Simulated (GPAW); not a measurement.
# AlAs in GPAW: convergence with k mesh

Input of the first run (k mesh 2 × 2 × 2); the others differ in this setting and in those tied to it:

The input run.py:

```python
import json
import numpy as np
from ase.dft.bandgap import bandgap
from ase.io import read, write
from gpaw import GPAW, PW
from gpaw.response.g0w0 import G0W0

atoms = read('POSCAR')

calc = GPAW(mode=PW(500),
            xc='PBE',
            kpts={'size': (2, 2, 2), 'gamma': True},
            occupations={'name': 'fermi-dirac', 'width': 0.001},
            nbands=11,
            convergence={'density': 1e-06},
            maxiter=150,
            txt='gpaw.txt')
atoms.calc = calc
energy = atoms.get_potential_energy()
calc.write('gs.gpw')
write('result.traj', atoms)
print(f'Energy: {energy:.6f} eV')
print('Fermi level:', round(calc.get_fermi_level(), 4), 'eV')
print(f'Gap: {bandgap(calc)[0]:.4f} eV, direct: {bandgap(calc, direct=True)[0]:.4f} eV')

calc.diagonalize_full_hamiltonian(nbands=77)
calc.write('full.gpw', mode='all')

ibz = calc.get_ibz_k_points()
gap, vbm, cbm = bandgap(calc, output=None)
gap, direct, _ = bandgap(calc, direct=True, output=None)
gamma = int(np.abs(ibz).sum(1).argmin())
kpts = sorted({gamma, vbm[1], cbm[1], direct[1]})
gw = G0W0(calc='full.gpw',
          filename='gw',
          ecut=80,
          ecut_extrapolation=False,
          relbands=(-1, 1),
          kpts=kpts,
          integrate_gamma='1BZ',
          nbands=73,
          ppa=True)
gw.calculate()
results = {mode: {key: np.asarray(r[key]).tolist() for key in ['f', 'eps', 'vxc', 'exx', 'sigma', 'Z', 'qp', 'sigma_eskn']}
           for mode, r in gw.all_results.items()}
json.dump({'kpts': ibz[kpts].tolist(), 'results': results}, open('gw.json', 'w'))
for mode, r in results.items():
    f, qp = np.array(r['f']), np.array(r['qp'])
    print(mode, 'quasiparticle energies (eV):')
    print(qp.round(3))
    print(mode, 'gap:', round(qp[f < 0.5].min() - qp[f > 0.5].max(), 4), 'eV')
```

File POSCAR:

```
AlAs
1.0
    0.0000000000      2.8304000000      2.8304000000
    2.8304000000      0.0000000000      2.8304000000
    2.8304000000      2.8304000000      0.0000000000
As Al
1 1
Direct
    0.7500000000      0.7500000000      0.7500000000
    0.0000000000      0.0000000000      0.0000000000
```

Potentials or basis: GPAW PAW data sets (gpaw-data 1.2.1), pw.

Launch:

```console
$ OMP_NUM_THREADS=1 python run.py
```

Hardware: 1 thread of AMD EPYC 7B13 (Zen 3) (shared host).

```csv
k mesh,"energy less the tightest run, at zero smearing (meV/atom)",gap on the mesh (eV),quasiparticle gap at the points computed (eV),SCF cycles,CPU time (s),peak memory (GiB)
2 × 2 × 2,994.02,1.258,1.571,11,68,0.3
3 × 3 × 3,215.43,1.925,2.442,11,92,0.3
4 × 4 × 4,57.94,1.408,1.896,11,190,0.3
5 × 5 × 5,17.25,1.636,2.126,11,260,0.33
6 × 6 × 6,5.26,1.429,1.912,11,440,0.41
7 × 7 × 7,1.36,1.542,1.996,11,670,0.5
8 × 8 × 8,0.00,1.432,1.893,11,1100,0.64
```

Not settled before the last step: the energy (to 1 meV/atom), the gap on the mesh (to 0.01 eV), the quasiparticle gap at the points computed (to 0.05 eV). Meshes of other sizes hit other points, so gaps and Fermi surfaces needn't settle smoothly. The tightest run that finished is the yardstick and may itself not be fully converged.

Caveat, for the tightest run too: the quasiparticle gap is taken among the few k points that were corrected; the long-wavelength limit can be off by a per cent or two.
